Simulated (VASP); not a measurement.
# Settings for TaS₂: electric field gradients

TaS₂, P-3m1 (no. 164), 3 atoms in the cell. PBE, electric field gradients; PAW potentials Ta_sv_GW, S_GW (PBE set). VASP 6.6.1.

Wanted: Vzz within 1 %; asymmetry within 0.03.

POSCAR:
```
TaS2
1.0
    3.3500000000      0.0000000000      0.0000000000
   -1.6750000000      2.9011851027      0.0000000000
    0.0000000000      0.0000000000      5.8600000000
Ta S
1 2
Direct
    0.0000000000      0.0000000000      0.0000000000
    0.6666666667      0.3333333333      0.7500000000
    0.3333333333      0.6666666667      0.2500000000
```

The series start from ENCUT (eV): 450; k mesh: 11 × 11 × 6; EDIFF (eV): 1e-7; PREC: Accurate; LREAL: no; ALGO: Normal. Each series keeps the choices made before it, and each single choice may use up half of a tolerance.

## ENCUT (eV)

| ENCUT (eV) | Vzz, largest deviation against the largest value | Asymmetry, largest deviation | SCF iterations |
|---|---|---|---|
| 300 | 0.44 % | 0.000 | 15 |
| 350 | 0.048 % | 0.000 | 17 |
| 450 | 0.12 % | 0.000 | 17 |
| 500 | 0.047 % | 0.000 | 17 |
| 600 | 0.0019 % | 0.000 | 17 |
| 700 (reference) | 0 % | 0.000 | 17 |

Chosen: 300, the loosest value from which every tighter one stays within half of the tolerance.

## k mesh

| k mesh | Vzz, largest deviation against the largest value | Asymmetry, largest deviation | SCF iterations | Time (s) |
|---|---|---|---|---|
| 3 × 3 × 2 | 43 % | 0.000 | 16 | 7.0 |
| 4 × 4 × 2 | 6.5 % | 0.000 | 16 | 7.5 |
| 5 × 5 × 3 | 4.4 % | 0.000 | 16 | 8.4 |
| 6 × 6 × 3 | 5.1 % | 0.000 | 15 | 9.5 |
| 7 × 7 × 4 | 1.8 % | 0.000 | 15 | 11 |
| 9 × 9 × 5 | 1.3 % | 0.000 | 15 | 21 |
| 11 × 11 × 6 | 0.49 % | 0.000 | 15 | 26 |
| 13 × 13 × 7 | 0.57 % | 0.000 | 15 | 37 |
| 16 × 16 × 8 (reference) | 0 % | 0.000 | 15 | 56 |

Chosen: 16 × 16 × 8; the next looser run is off by more than half of the tolerance, so convergence isn't shown beyond this value.

## EDIFF (eV)

| EDIFF (eV) | Vzz, largest deviation against the largest value | Asymmetry, largest deviation | SCF iterations | Time (s) |
|---|---|---|---|---|
| 0.0001 | 0.24 % | 0.000 | 11 | 38 |
| 1e-5 | 0.0025 % | 0.000 | 13 | 47 |
| 1e-6 | 0.0025 % | 0.000 | 14 | 50 |
| 1e-7 | 0.0038 % | 0.000 | 15 | 56 |
| 1e-8 (reference) | 0 % | 0.000 | 17 | 63 |

Chosen: 0.0001.

## PREC

| PREC | Vzz, largest deviation against the largest value | Asymmetry, largest deviation | SCF iterations | Time (s) |
|---|---|---|---|---|
| Accurate | 0 % | 0.000 | 11 | 38 |
| Normal | 0.81 % | 0.006 | 11 | 21 |

Chosen: Accurate; no other choice that stays within half of the tolerance saves 30 % of the time.

## LREAL

| LREAL | Vzz, largest deviation against the largest value | Asymmetry, largest deviation | SCF iterations | Time (s) |
|---|---|---|---|---|
| no | 0 % | 0.000 | 11 | 38 |
| Auto | 0.0051 % | 0.000 | 11 | 81 |

Chosen: no.

## ALGO

| ALGO | Vzz, largest deviation against the largest value | Asymmetry, largest deviation | SCF iterations | Time (s) |
|---|---|---|---|---|
| Normal | 0 % | 0.000 | 11 | 38 |
| Fast | 0.26 % | 0.000 | 14 | 51 |
| All | 0.21 % | 0.000 | 19 | 61 |

Chosen: Normal.

## All choices together

| Input | Vzz, largest deviation against the largest value | Asymmetry, largest deviation | Time (s) |
|---|---|---|---|
| defaults, on a 9 × 9 × 5 mesh (naive) | 2.4 % | 0.006 | 5.5 |
| chosen settings | 0.79 % | 0.000 | 38 |
| reference settings throughout | 0 % | 0.000 | 219 |

The chosen settings stay within the tolerance of the reference run, but the reference itself isn't shown to be converged in: k mesh.

Values of the reference run: Vzz: -158.8, -16.96, -16.96 V/A^2; Asymmetry: 0, 0, 0.

## The input

INCAR:
```
SYSTEM = TaS2
ALGO = Normal
EDIFF = 1E-4
ENCUT = 300
GGA = PE
ISMEAR = 0
KPAR = 2
LASPH = .True.
LCHARG = .False.
LEFG = .True.
LREAL = .False.
LWAVE = .False.
NELM = 120
PREC = Accurate
QUAD_EFG = 3170 -67.8
SIGMA = 0.02
```

KPOINTS:
```
Automatic mesh
0
Gamma
  16 16 8
  0 0 0
```

Commands:
```
cat potpaw_PBE.64/Ta_sv_GW/POTCAR potpaw_PBE.64/S_GW/POTCAR > POTCAR
mpirun -np 2 vasp_std > vasp.out
```

Limits: Spin-orbit coupling is left out, which can matter next to heavy atoms; percentages are of the largest Vzz in the cell, so sites with smaller gradients are off by more.

The chosen input took VASP 6.6.1 38 s on 2 cores (AMD EPYC 7R43 (Zen 3)), a shared host.

## An input that fails: threshold far too loose

It runs to its end, but against the unchanged starting input it is off by 3.7 % in the Vzz, 0.002 in the asymmetry.

Changes against the starting input:
```
- EDIFF = 1e-07
+ EDIFF = 0.01
```
